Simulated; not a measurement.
# RbTh3F13: a single-point run

Wanted: field gradients for RbTh3F13.

Method: Kohn-Sham DFT, with the functional, basis and potentials that each input names (as first typed).

## Step 1: The system as given

The structure is orthorhombic, space group Pmc2_1 (No. 26). The conventional cell has a = 8.176 Å, b = 7.445 Å, c = 8.649 Å, α = 90.00°, β = 90.00°, γ = 90.00°. Around Rb (site symmetry m) lie 11 F at 2.89 to 3.37 Å. Th (site symmetry m) is surrounded by 9 F at 2.32 to 2.48 Å. Th (site symmetry 1) has 9 F at 2.31 to 2.48 Å as nearest neighbours. F (site symmetry m) is surrounded by 2 Th at 2.34 Å. F (site symmetry m) is surrounded by 2 Th at 2.32 to 2.34 Å. Around F (site symmetry m) lie 7 F at 2.37 to 3.05 Å and 2 Th at 2.39 Å and 2 Rb at 2.89 to 3.00 Å. F (site symmetry 1) is surrounded by 2 Th at 2.32 to 2.43 Å and 1 Rb at 3.23 Å. Around F (site symmetry 1) lie 2 Th at 2.35 to 2.48 Å and 1 Rb at 2.90 Å. Only part of the 12 independent sites is listed.

As a file:

```cif
data_structure
_symmetry_space_group_name_H-M 'P 1'
_symmetry_Int_Tables_number 1
_cell_length_a 8.1760
_cell_length_b 7.4453
_cell_length_c 8.6490
_cell_angle_alpha 90.000
_cell_angle_beta 90.000
_cell_angle_gamma 90.000
_cell_volume 526.49
loop_
_atom_site_label
_atom_site_type_symbol
_atom_site_fract_x
_atom_site_fract_y
_atom_site_fract_z
_atom_site_occupancy
Rb1 Rb 0.50000 0.89590 0.69590 1
Rb2 Rb 0.50000 0.10410 0.19590 1
Th1 Th 0.00000 0.89180 0.00000 1
Th2 Th 0.00000 0.10820 0.50000 1
Th3 Th 0.74717 0.39799 0.83430 1
Th4 Th 0.74717 0.60201 0.33430 1
Th5 Th 0.25283 0.60201 0.33430 1
Th6 Th 0.25283 0.39799 0.83430 1
F1 F 0.00000 0.59100 0.46000 1
F2 F 0.00000 0.40900 0.96000 1
F3 F 0.00000 0.96300 0.73700 1
F4 F 0.00000 0.03700 0.23700 1
F5 F 0.50000 0.77000 0.36600 1
F6 F 0.50000 0.23000 0.86600 1
F7 F 0.19700 0.88900 0.45700 1
F8 F 0.19700 0.11100 0.95700 1
F9 F 0.80300 0.11100 0.95700 1
F10 F 0.80300 0.88900 0.45700 1
F11 F 0.25600 0.82700 0.14400 1
F12 F 0.25600 0.17300 0.64400 1
F13 F 0.74400 0.17300 0.64400 1
F14 F 0.74400 0.82700 0.14400 1
F15 F 0.69800 0.54800 0.59600 1
F16 F 0.69800 0.45200 0.09600 1
F17 F 0.30200 0.45200 0.09600 1
F18 F 0.30200 0.54800 0.59600 1
F19 F 0.00000 0.63600 0.17900 1
F20 F 0.00000 0.36400 0.67900 1
F21 F 0.82400 0.69600 0.86500 1
F22 F 0.82400 0.30400 0.36500 1
F23 F 0.17600 0.30400 0.36500 1
F24 F 0.17600 0.69600 0.86500 1
F25 F 0.50000 0.54700 0.84800 1
F26 F 0.50000 0.45300 0.34800 1
```

## Step 2: The calculation

The input, input.yaml:

```yaml
crystal:
  lattice:
    - [8.176, 0.0, 0.0]
    - [0.0, 7.4453, 0.0]
    - [0.0, 0.0, 8.649]
  atoms:
    - { symbol: Rb, position: [0.5, 0.8959, 0.6959] }
    - { symbol: Rb, position: [0.5, 0.1041, 0.1959] }
    - { symbol: Th, position: [0.0, 0.8918, 0.0] }
    - { symbol: Th, position: [0.0, 0.1082, 0.5] }
    - { symbol: Th, position: [0.74717, 0.39799, 0.8343] }
    - { symbol: Th, position: [0.74717, 0.60201, 0.3343] }
    - { symbol: Th, position: [0.25283, 0.60201, 0.3343] }
    - { symbol: Th, position: [0.25283, 0.39799, 0.8343] }
    - { symbol: F, position: [0.0, 0.591, 0.46] }
    - { symbol: F, position: [0.0, 0.409, 0.96] }
    - { symbol: F, position: [0.0, 0.963, 0.737] }
    - { symbol: F, position: [0.0, 0.037, 0.237] }
    - { symbol: F, position: [0.5, 0.77, 0.366] }
    - { symbol: F, position: [0.5, 0.23, 0.866] }
    - { symbol: F, position: [0.197, 0.889, 0.457] }
    - { symbol: F, position: [0.197, 0.111, 0.957] }
    - { symbol: F, position: [0.803, 0.111, 0.957] }
    - { symbol: F, position: [0.803, 0.889, 0.457] }
    - { symbol: F, position: [0.256, 0.827, 0.144] }
    - { symbol: F, position: [0.256, 0.173, 0.644] }
    - { symbol: F, position: [0.744, 0.173, 0.644] }
    - { symbol: F, position: [0.744, 0.827, 0.144] }
    - { symbol: F, position: [0.698, 0.548, 0.596] }
    - { symbol: F, position: [0.698, 0.452, 0.096] }
    - { symbol: F, position: [0.302, 0.452, 0.096] }
    - { symbol: F, position: [0.302, 0.548, 0.596] }
    - { symbol: F, position: [0.0, 0.636, 0.179] }
    - { symbol: F, position: [0.0, 0.364, 0.679] }
    - { symbol: F, position: [0.824, 0.696, 0.865] }
    - { symbol: F, position: [0.824, 0.304, 0.365] }
    - { symbol: F, position: [0.176, 0.304, 0.365] }
    - { symbol: F, position: [0.176, 0.696, 0.865] }
    - { symbol: F, position: [0.5, 0.547, 0.848] }
    - { symbol: F, position: [0.5, 0.453, 0.348] }
kpoints:
  mp_grid: { grid: [3, 3, 3] }
scf:
  occupations: { method: fermi_dirac, width: 0.02 }
  max_iter: 50
hamiltonian:
  xc: pbe
  pseudopotentials: { kind: paw }
  hubbard: { sites: [{ species: Th, l: f, u_eff: 20.0 }] }
output:
  forces: true
  stress: true
  populations: true
  efg: { quadrupole_moments_barn: { Rb: 0.1335 }, contact_densities: true }
```

Command:

```bash
dft run input.yaml --threads 1 --pin off --max-ram 3072MiB --backend cpu --events-out ev --progress --plain --runs-dir out
```

What happens when this is run?

The program finished normally, with warnings (gradients without spin orbit). Convergence says nothing about whether the input makes sense.

In the input, hamiltonian.hubbard.sites is [{species: Th, l: f, u_eff: 20.0}]. A U of this value distorts the shell's occupations and the levels near the Fermi energy.

Run again and compare: delete hamiltonian.hubbard.sites.

Timing: of two timed runs behind this (inputs of 34 atoms), the shorter needed 88 s of wall time and the longer 2.1 min, on one thread of Intel Xeon Platinum 8559C (Emerald Rapids). The hosts were shared with other jobs. The program was a development build.
